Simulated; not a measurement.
**NaMgH4SO6F, one structure, two calculations**

Cell: a Materials Project structure (computed, not necessarily an observed phase).

```cif
data_NaMgH4SO6F
_symmetry_space_group_name_H-M 'P2_1/m'
_symmetry_Int_Tables_number 11
_cell_length_a 5.7527
_cell_length_b 7.2647
_cell_length_c 7.2725
_cell_angle_alpha 90.000
_cell_angle_beta 112.446
_cell_angle_gamma 90.000
loop_
_atom_site_label
_atom_site_type_symbol
_atom_site_symmetry_multiplicity
_atom_site_Wyckoff_symbol
_atom_site_fract_x
_atom_site_fract_y
_atom_site_fract_z
Na Na 2 e 0.3646 0.2500 0.8010
Mg Mg 2 a 0.0000 0.0000 0.0000
H5 H 4 f 0.5712 0.5683 0.6987
H7 H 4 f 0.7054 0.0954 0.6334
S S 2 e 0.1454 0.7500 0.6910
O15 O 4 f 0.1970 0.5827 0.8212
O17 O 4 f 0.6716 0.0454 0.7468
O19 O 2 e 0.3361 0.7500 0.5919
O20 O 2 e 0.1106 0.2500 0.4593
F F 2 e 0.1178 0.2500 0.9788
```

One atom of each set is listed.

First run. Method: Kohn–Sham DFT, PBE, plane waves and PAW, scalar-relativistic, 420 eV cutoff, Γ-centred 4×3×3 k-points, Fermi–Dirac smearing 0.02 eV.

```tsv
site	V_zz (10²¹ V/m²)	η
Na	-0.91	0.33
Mg	-0.85	0.74
H5	3.20	0.13
H7	3.45	0.13
S	-1.86	0.38
O15	13.83	0.15
O17	-13.35	0.83
O19	13.53	0.04
O20	13.02	0.05
F	3.67	0.61
```

Second run. The same atoms and settings, except that the gradients are read without the response of the frozen cores to their surroundings (frozen_core: stored), which the first run includes.

Problem. What does the second run give?

Solution. 

```
site    V_zz     η  change of V_zz
  Na   -0.91  0.32            0.00
  Mg   -0.88  0.74           -0.03
  H5    3.21  0.13           +0.01
  H7    3.45  0.13            0.00
   S   -1.84  0.37           +0.02
 O15   14.24  0.15           +0.41
 O17  -13.70  0.83           -0.35
 O19   13.92  0.04           +0.39
 O20   13.42  0.05           +0.40
   F    3.76  0.61           +0.09
```

The largest change of V_zz is on O15, from 13.83 to 14.24. In per cent, |V_zz| changes by 0 on Na, +3 on Mg, 0 on H, -1 on S, +3 on O, +2 on F (all sites that start above 0.5).

The largest force is 0.3 eV/Å, so the atoms aren't at the calculated equilibrium and relaxing them would move these values. The lattice is static: at room temperature water may turn and average the couplings of its hydrogen.

Of two timed runs behind this (inputs of 28 atoms), the shorter took 37 s of wall time and the longer 40 s, on one thread of Arm Neoverse V2. Launch command: `dft run input.yaml --threads 1 --pin off --max-ram 2560MiB --backend cpu --events-out ev --progress --plain --runs-dir out`. The hosts were shared, so the times are rough. The program was a development build.
